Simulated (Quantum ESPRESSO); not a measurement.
# InTe (Fm-3m) in Quantum ESPRESSO: single point with PBEsol

Aim: the single point of InTe with PBEsol.

Everything below comes from runs of Quantum ESPRESSO 7.5. Logs are shortened: lines on timing, memory, paths and dates and some standing lists are left out, and cuts for length are marked.

### Step 1. The crystal as given

The structure is cubic, space group Fm-3m (No. 225). Conventional cell: a = 6.160 Å, b = 6.160 Å, c = 6.160 Å, α = 90.00°, β = 90.00°, γ = 90.00°. Around Te (site symmetry m-3m) lie 6 In at 3.08 Å. In (site symmetry m-3m) has 6 Te at 3.08 Å as nearest neighbours.

### Step 2. Single point, PBEsol

Input file scf.in:

```
&CONTROL
  calculation = 'scf'
  prefix = 'pwscf'
  outdir = './tmp'
  pseudo_dir = './pseudo'
/
&SYSTEM
  ibrav = 0
  nat = 2
  ntyp = 2
  ecutwfc = 80
  nbnd = 22
  occupations = 'smearing'
  smearing = 'fd'
  degauss = 0.00367493
  force_symmorphic = .true.
/
&ELECTRONS
  conv_thr = 4d-10
  electron_maxstep = 120
  mixing_beta = 0.5
/
ATOMIC_SPECIES
Te   127.6000 Te.upf
In   114.8180 In.upf
CELL_PARAMETERS angstrom
   0.0000000000    3.0800000000    3.0800000000
   3.0800000000    0.0000000000    3.0800000000
   3.0800000000    3.0800000000    0.0000000000
ATOMIC_POSITIONS crystal
Te     0.5000000000    0.5000000000    0.5000000000
In     0.0000000000    0.0000000000    0.0000000000
K_POINTS automatic
12 12 12 0 0 0
```

Input file nscf.in:

```
&CONTROL
  calculation = 'nscf'
  prefix = 'pwscf'
  outdir = './tmp'
  pseudo_dir = './pseudo'
/
&SYSTEM
  ibrav = 0
  nat = 2
  ntyp = 2
  ecutwfc = 80
  nbnd = 35
  occupations = 'smearing'
  smearing = 'fd'
  degauss = 0.00367493
  force_symmorphic = .true.
/
&ELECTRONS
  conv_thr = 1d-08
  diago_full_acc = .true.
  diago_thr_init = 1d-06
/
ATOMIC_SPECIES
Te   127.6000 Te.upf
In   114.8180 In.upf
CELL_PARAMETERS angstrom
   0.0000000000    3.0800000000    3.0800000000
   3.0800000000    0.0000000000    3.0800000000
   3.0800000000    3.0800000000    0.0000000000
ATOMIC_POSITIONS crystal
Te     0.5000000000    0.5000000000    0.5000000000
In     0.0000000000    0.0000000000    0.0000000000
K_POINTS automatic
12 12 12 0 0 0
```

Potentials or basis: PseudoDojo 0.4.1 SR PBEsol standard.

The run is started by

```
$ OMP_NUM_THREADS=1 pw.x -in scf.in > scf.out
$ OMP_NUM_THREADS=1 pw.x -in nscf.in > nscf.out
```

scf.out:

```text
This program is part of the open-source Quantum ESPRESSO suite
     for quantum simulation of materials; please cite
[... 9 lines left out ...]
     --------------------
     sticks:   dense  smooth     PW     G-vecs:    dense   smooth      PW
     Sum        1495    1495    433                38157    38157    5961

     Using Slab Decomposition

     bravais-lattice index     =            0
     lattice parameter (alat)  =       8.2312  a.u.
     unit-cell volume          =     394.3472 (a.u.)^3
     number of atoms/cell      =            2
     number of atomic types    =            2
     number of electrons       =        29.00
     number of Kohn-Sham states=           22
     kinetic-energy cutoff     =      80.0000  Ry
     charge density cutoff     =     320.0000  Ry
     scf convergence threshold =      4.0E-10
     mixing beta               =       0.5000
     number of iterations used =            8  plain     mixing
     Exchange-correlation= PBESOL
                           (   1   4  10   8   0   0   0)

     celldm(1)=   8.231227  celldm(2)=   0.000000  celldm(3)=   0.000000
     celldm(4)=   0.000000  celldm(5)=   0.000000  celldm(6)=   0.000000

     crystal axes: (cart. coord. in units of alat)
               a(1) = (   0.000000   0.707107   0.707107 )
               a(2) = (   0.707107   0.000000   0.707107 )
               a(3) = (   0.707107   0.707107   0.000000 )

     reciprocal axes: (cart. coord. in units 2 pi/alat)
               b(1) = ( -0.707107  0.707107  0.707107 )
               b(2) = (  0.707107 -0.707107  0.707107 )
               b(3) = (  0.707107  0.707107 -0.707107 )

     PseudoPot. # 1 for Te read from file:
     Te.upf
     Pseudo is Norm-conserving + core correction, Zval = 16.0
     Generated using ONCVPSP code by D. R. Hamann
     Using radial grid of 1294 points,  6 beta functions with:
                l(1) =   0
                l(2) =   0
                l(3) =   1
                l(4) =   1
                l(5) =   2
                l(6) =   2

     PseudoPot. # 2 for In read from file:
     In.upf
     Pseudo is Norm-conserving + core correction, Zval = 13.0
     Generated using ONCVPSP code by D. R. Hamann
     Using radial grid of 1940 points,  6 beta functions with:
                l(1) =   0
                l(2) =   0
                l(3) =   1
                l(4) =   1
                l(5) =   2
                l(6) =   2

     atomic species   valence    mass     pseudopotential
     Te               16.00   127.60000     Te( 1.00)
     In               13.00   114.81800     In( 1.00)

     48 Sym. Ops., with inversion, found

   Cartesian axes

     site n.     atom                  positions (alat units)
         1        Te     tau(   1) = (   0.7071068   0.7071068   0.7071068  )
         2        In     tau(   2) = (   0.0000000   0.0000000   0.0000000  )

     number of k points=    72  Fermi-Dirac smearing, width (Ry)=  0.0037
                       cart. coord. in units 2pi/alat
        k(    1) = (   0.0000000   0.0000000   0.0000000), wk =   0.0011574
        k(    2) = (   0.0589256   0.0589256  -0.0589256), wk =   0.0092593
        k(    3) = (   0.1178511   0.1178511  -0.1178511), wk =   0.0092593
        k(    4) = (   0.1767767   0.1767767  -0.1767767), wk =   0.0092593
        k(    5) = (   0.2357023   0.2357023  -0.2357023), wk =   0.0092593
        k(    6) = (   0.2946278   0.2946278  -0.2946278), wk =   0.0092593
[... 64 lines left out ...]
        k(   71) = (  -0.7071068   0.2357023   0.0000000), wk =   0.0138889
        k(   72) = (  -0.7071068   0.3535534   0.0000000), wk =   0.0069444

     Dense  grid:    38157 G-vectors     FFT dimensions: (  48,  48,  48)

     Initial potential from superposition of free atoms

     starting charge      28.9963, renormalised to      29.0000
     Starting wfcs are   18 randomized atomic wfcs +    4 random wfcs

     Self-consistent Calculation

     iteration #  1     ecut=    80.00 Ry     beta= 0.50
     Davidson diagonalization with overlap
     ethr =  1.00E-02,  avg # of iterations =  4.5

     Threshold (ethr) on eigenvalues was too large:
     Diagonalizing with lowered threshold

     Davidson diagonalization with overlap
     ethr =  5.31E-05,  avg # of iterations =  6.5

     total energy              =    -341.99411422 Ry
     estimated scf accuracy    <       0.01540387 Ry

     iteration #  2     ecut=    80.00 Ry     beta= 0.50
     Davidson diagonalization with overlap
     ethr =  5.31E-05,  avg # of iterations =  2.0
[... 36 lines left out ...]
     total energy              =    -341.99719599 Ry
     estimated scf accuracy    <          3.6E-09 Ry

     iteration #  8     ecut=    80.00 Ry     beta= 0.50
     Davidson diagonalization with overlap
     ethr =  1.23E-11,  avg # of iterations =  3.1

     End of self-consistent calculation

          k = 0.0000 0.0000 0.0000 (  4693 PWs)   bands (ev):

   -26.9823 -26.9823 -26.9799 -26.9799 -26.9799  -4.6085  -4.6085  -4.5860
    -4.5860  -4.5860  -2.6185   7.7570   8.4150   8.4150   8.4150  15.3782
    15.3782  15.3782  15.5770  15.5770  15.5771  18.1552

          k = 0.0589 0.0589-0.0589 (  4780 PWs)   bands (ev):

   -26.9823 -26.9823 -26.9799 -26.9799 -26.9799  -4.6104  -4.6104  -4.5861
    -4.5845  -4.5845  -2.5607   6.9199   8.4231   8.4231   9.1702  14.7156
    14.8632  14.8632  15.7074  15.7924  15.7924  17.8772
[... 139 lines left out ...]
          k =-0.0589-0.2946 0.2946 (  4764 PWs)   bands (ev):

   -26.9822 -26.9821 -26.9795 -26.9793 -26.9791  -4.6456  -4.6357  -4.5833
    -4.5687  -4.5675  -1.7408   4.1953   7.0135   8.7760  11.2272  12.0135
    12.4086  14.6599  16.8352  16.9424  19.8421  20.2094

          k = 0.0000-0.2357 0.2357 (  4758 PWs)   bands (ev):

   -26.9822 -26.9822 -26.9797 -26.9795 -26.9793  -4.6309  -4.6294  -4.5853
    -4.5747  -4.5704  -2.0337   4.8302   7.3453   8.8409  11.2129  12.2460
    12.6720  14.4557  16.3080  16.7128  18.5532  19.3388

          k = 0.3536 0.0000 0.0000 (  4801 PWs)   bands (ev):

   -26.9825 -26.9820 -26.9802 -26.9791 -26.9791  -4.6865  -4.5994  -4.5955
    -4.5660  -4.5660  -1.9168   5.2935   7.4883   7.4883   9.3319  13.5917
    13.7103  15.5676  15.5676  18.9189  18.9526  18.9527

          k = 0.4125 0.0589-0.0589 (  4756 PWs)   bands (ev):

   -26.9825 -26.9819 -26.9802 -26.9789 -26.9788  -4.7104  -4.6004  -4.5965
    -4.5613  -4.5596  -1.6618   4.8633   7.3059   7.3429   8.7132  13.4781
    14.4031  15.4564  15.7736  19.3726  19.4941  20.1075
[... 19 lines left out ...]
          k =-0.0589-0.4125 0.4125 (  4762 PWs)   bands (ev):

   -26.9824 -26.9819 -26.9793 -26.9791 -26.9788  -4.6947  -4.6314  -4.5768
    -4.5700  -4.5580  -1.2047   3.7157   6.0836   8.1077   9.8810  13.1119
    13.2480  15.5444  17.6398  17.9491  18.3478  21.2751

          k = 0.0000-0.3536 0.3536 (  4768 PWs)   bands (ev):

   -26.9823 -26.9820 -26.9793 -26.9791 -26.9791  -4.6695  -4.6355  -4.5782
    -4.5698  -4.5637  -1.4560   3.9384   6.3758   8.4993  10.5162  12.6418
    12.7146  15.0341  17.2306  17.8516  19.2200  20.3488

          k = 0.4714 0.0000-0.0000 (  4760 PWs)   bands (ev):

   -26.9826 -26.9818 -26.9803 -26.9786 -26.9786  -4.7430  -4.6002  -4.5948
    -4.5549  -4.5549  -1.4387   4.8898   7.1049   7.1049   7.7410  13.1158
    15.5686  16.1326  16.1326  19.5041  20.6454  20.6455
[... 31 lines left out ...]
          k =-0.0589-0.6482 0.6482 (  4779 PWs)   bands (ev):

   -26.9828 -26.9816 -26.9803 -26.9783 -26.9783  -4.7959  -4.6028  -4.5934
    -4.5455  -4.5444  -0.8701   4.7402   5.6806   6.8404   7.2815  12.9415
    16.4913  16.6281  17.7287  20.9346  21.3659  21.5308

          k = 0.0000-0.5893 0.5893 (  4766 PWs)   bands (ev):

   -26.9827 -26.9816 -26.9801 -26.9784 -26.9783  -4.7832  -4.6007  -4.5980
    -4.5494  -4.5457  -0.8395   4.8384   4.9481   6.9980   7.9308  13.4317
    15.7241  16.2199  17.4011  20.2144  20.8387  22.1687

          k =-0.7071 0.0000 0.0000 (  4800 PWs)   bands (ev):

   -26.9829 -26.9816 -26.9804 -26.9782 -26.9782  -4.8064  -4.6049  -4.5903
    -4.5430  -4.5430  -0.8206   4.7496   5.9985   6.7566   6.7566  12.7334
    16.9508  16.9508  18.0650  20.6791  22.2077  22.2079

          k = 0.2357 0.1179 0.0000 (  4781 PWs)   bands (ev):

   -26.9823 -26.9822 -26.9799 -26.9795 -26.9794  -4.6371  -4.6104  -4.5888
    -4.5765  -4.5741  -2.2362   5.5086   7.7517   8.4015  10.6418  12.5269
    14.1633  14.3170  15.5325  17.0551  17.5534  18.9909

          k = 0.2946 0.1768-0.0589 (  4771 PWs)   bands (ev):

   -26.9823 -26.9821 -26.9798 -26.9793 -26.9792  -4.6503  -4.6171  -4.5879
    -4.5718  -4.5680  -1.9774   4.7516   7.4799   8.4917  10.6754  12.3587
    13.4926  14.3253  15.7495  17.3874  18.5822  19.8399
[... 13 lines left out ...]
          k =-0.2357-0.3536 0.4714 (  4770 PWs)   bands (ev):

   -26.9823 -26.9821 -26.9794 -26.9790 -26.9788  -4.6708  -4.6356  -4.5838
    -4.5641  -4.5562  -1.3040   3.2329   7.4796   8.0764  10.5821  11.7454
    13.0937  14.3867  17.5286  18.4370  20.3051  20.3263

          k = 0.3536 0.1179 0.0000 (  4753 PWs)   bands (ev):

   -26.9824 -26.9820 -26.9801 -26.9791 -26.9791  -4.6799  -4.6062  -4.5929
    -4.5662  -4.5654  -1.8643   4.9214   7.3066   7.8905   9.6391  13.3565
    13.8573  14.6272  15.7571  18.5480  18.9818  19.4535

          k = 0.4125 0.1768-0.0589 (  4760 PWs)   bands (ev):

   -26.9824 -26.9819 -26.9799 -26.9789 -26.9789  -4.6961  -4.6122  -4.5911
    -4.5634  -4.5593  -1.5788   4.3526   7.0226   7.7244   9.4809  13.3255
    14.1192  14.4836  15.9951  18.9720  20.1419  20.3981
[... 19 lines left out ...]
          k =-0.0589-0.2946 0.4125 (  4760 PWs)   bands (ev):

   -26.9823 -26.9820 -26.9795 -26.9790 -26.9789  -4.6817  -4.6289  -4.5820
    -4.5676  -4.5601  -1.4173   3.8952   6.5504   8.0755  10.5108  12.1051
    13.7026  14.8861  16.7751  18.4088  19.4067  20.7877

          k = 0.0000-0.2357 0.3536 (  4757 PWs)   bands (ev):

   -26.9823 -26.9820 -26.9797 -26.9791 -26.9791  -4.6662  -4.6233  -4.5858
    -4.5665  -4.5662  -1.7065   4.3342   6.8721   8.4178  10.5500  12.3744
    13.3548  14.4645  16.3618  17.9535  19.6786  20.1163

          k = 0.4714 0.1179-0.0000 (  4766 PWs)   bands (ev):

   -26.9826 -26.9818 -26.9802 -26.9787 -26.9787  -4.7336  -4.6012  -4.5970
    -4.5566  -4.5550  -1.4067   4.6026   6.9141   7.0744   8.4371  13.4464
    14.6736  15.6964  16.2818  20.0633  20.2654  20.5399
[... 37 lines left out ...]
          k =-0.0000-0.4714 0.5893 (  4771 PWs)   bands (ev):

   -26.9826 -26.9817 -26.9798 -26.9788 -26.9784  -4.7569  -4.6129  -4.5886
    -4.5604  -4.5465  -0.8788   4.3238   5.2346   6.7800   9.1394  13.7447
    14.5197  16.5442  16.5505  18.9764  20.6785  22.3334

          k =-0.7071 0.1179-0.0000 (  4778 PWs)   bands (ev):

   -26.9828 -26.9816 -26.9803 -26.9784 -26.9782  -4.7949  -4.6012  -4.5958
    -4.5477  -4.5430  -0.8247   4.8490   5.3180   6.5598   7.7621  13.0936
    15.8069  17.0904  17.6843  20.5252  21.2913  22.2351

          k =-0.2357-0.4714 0.7071 (  4753 PWs)   bands (ev):

   -26.9824 -26.9819 -26.9798 -26.9789 -26.9787  -4.7133  -4.6167  -4.5882
    -4.5629  -4.5552  -1.3116   4.1311   6.4622   7.2636   9.7598  12.9340
    14.2858  15.0325  16.7392  19.5531  19.6371  20.5136
[... 19 lines left out ...]
          k =-0.0589-0.4125 0.6482 (  4759 PWs)   bands (ev):

   -26.9826 -26.9818 -26.9796 -26.9790 -26.9783  -4.7514  -4.6169  -4.5833
    -4.5678  -4.5447  -0.8819   4.3017   5.5827   6.0936   9.9821  12.9097
    14.7601  16.0102  17.4644  18.3872  21.6343  22.0201

          k = 0.0000-0.3536 0.5893 (  4759 PWs)   bands (ev):

   -26.9825 -26.9818 -26.9793 -26.9793 -26.9783  -4.7404  -4.6208  -4.5757
    -4.5750  -4.5465  -0.9282   4.1420   5.6730   6.3227  10.3283  12.4467
    15.3303  15.4631  17.4604  17.9555  20.9525  21.7361

          k =-0.7071 0.2357 0.0000 (  4772 PWs)   bands (ev):

   -26.9826 -26.9817 -26.9799 -26.9788 -26.9782  -4.7693  -4.6092  -4.5909
    -4.5600  -4.5430  -0.8331   4.7249   5.1364   6.0967   9.2748  13.8640
    14.0372  16.6511  17.5051  19.1669  21.7980  22.2939

          k =-0.7071 0.3536 0.0000 (  4732 PWs)   bands (ev):

   -26.9826 -26.9817 -26.9793 -26.9793 -26.9782  -4.7545  -4.6179  -4.5759
    -4.5759  -4.5430  -0.8374   4.5199   5.5765   5.5765  10.3644  12.5967
    15.3125  15.3125  18.1893  18.1893  21.9846  22.3258

     the Fermi energy is     9.9903 ev

!    total energy              =    -341.99719599 Ry
     estimated scf accuracy    <          8.4E-11 Ry
     smearing contrib. (-TS)   =      -0.00047701 Ry
     internal energy E=F+TS    =    -341.99671899 Ry

     The total energy is F=E-TS. E is the sum of the following terms:
     one-electron contribution =    -127.52674052 Ry
     hartree contribution      =      80.30736220 Ry
     xc contribution           =     -88.44158817 Ry
     ewald contribution        =    -206.33575250 Ry

     convergence has been achieved in   8 iterations

=------------------------------------------------------------------------------=
   JOB DONE.
=------------------------------------------------------------------------------=
```

Wall time 2.8 min (1 thread of Arm Neoverse V2, shared host); peak memory 0.17 GiB.

Results:

| Item | Value |
| --- | --- |
| Band gap on the k mesh, mean-field level | none (metal or under the smearing width) |

Levels at points of the mesh, in eV from the Fermi level:
| k point | band 13 | band 14 | band 15 | band 16 | band 17 | band 18 |
| --- | --- | --- | --- | --- | --- | --- |
| (0.00, 0.00, 0.00) | -1.58 | -1.58 | -1.58 | 5.39 | 5.39 | 5.39 |
| (0.00, 0.00, -0.50) | -1.33 | -1.33 | 1.11 | 1.99 | 1.99 | 2.16 |
| (0.00, -0.50, -0.50) | -3.99 | -3.23 | -3.23 | 2.74 | 6.96 | 6.96 |
